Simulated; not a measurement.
Density of states of LiBr (P6_3mc, a = 4.156 Å, b = 4.156 Å, c = 6.695 Å, α = 90.00°, β = 90.00°, γ = 120.00°), in states per eV and primitive cell, averaged over bins of 0.5 eV. All numbers below come from an electronic-structure code, DFT r2SCAN, scalar-relativistic, plane waves, PAW.

Plane waves to 500 eV, a k mesh through Γ of 6×6×4 on the computed 4-atom cell and Gaussian smearing (0.02 eV); no spin polarisation.

The cell is relaxed at this level. The states (both spins) are summed by tetrahedra on a 9×9×6 mesh at the self-consistent density. Energies are bin centres; the table starts no lower than −8 eV and ends at 6 eV, or lower where the solved bands end.

The gap is 5.64 eV at this level, with the zero inside it.

```
E − E_F (eV) total Br 4p Li 2s Br 4s Li 1s
       -4.70   4.57   4.16   0.35   0.02   0.01
       -4.20   4.35   4.01   0.27   0.03   0.01
       -3.70   6.57   6.38   0.11   0.02   0.01
       -3.20   8.23   8.13   0.02   0.00   0.00
       -2.70   0.27   0.27   0.00   0.00   0.00
       -2.20   0.00   0.00   0.00   0.00   0.00
       -1.70   0.00   0.00   0.00   0.00   0.00
       -1.20   0.00   0.00   0.00   0.00   0.00
       -0.70   0.00   0.00   0.00   0.00   0.00
       -0.20   0.00   0.00   0.00   0.00   0.00
        0.30   0.00   0.00   0.00   0.00   0.00
        0.80   0.00   0.00   0.00   0.00   0.00
        1.30   0.00   0.00   0.00   0.00   0.00
        1.80   0.00   0.00   0.00   0.00   0.00
        2.30   0.00   0.00   0.00   0.00   0.00
        2.80   0.01   0.00   0.01   0.00   0.00
        3.30   0.16   0.01   0.10   0.04   0.00
        3.80   0.42   0.03   0.25   0.08   0.00
        4.30   2.38   0.09   0.79   0.16   0.00
        4.80   3.02   0.07   0.60   0.08   0.00
        5.30   1.70   0.04   0.37   0.04   0.00
```

The columns after the total are the Löwdin projections on the occupied valence shells of the potentials. The rest of the total lies in shells that are empty in the free atom, which aren't projected, and between the atoms.

This wurtzite form isn't the usual stable structure of the compound.

Cost: 1 run of about 1 core-minutes, on Arm Neoverse V2 (shared hosts).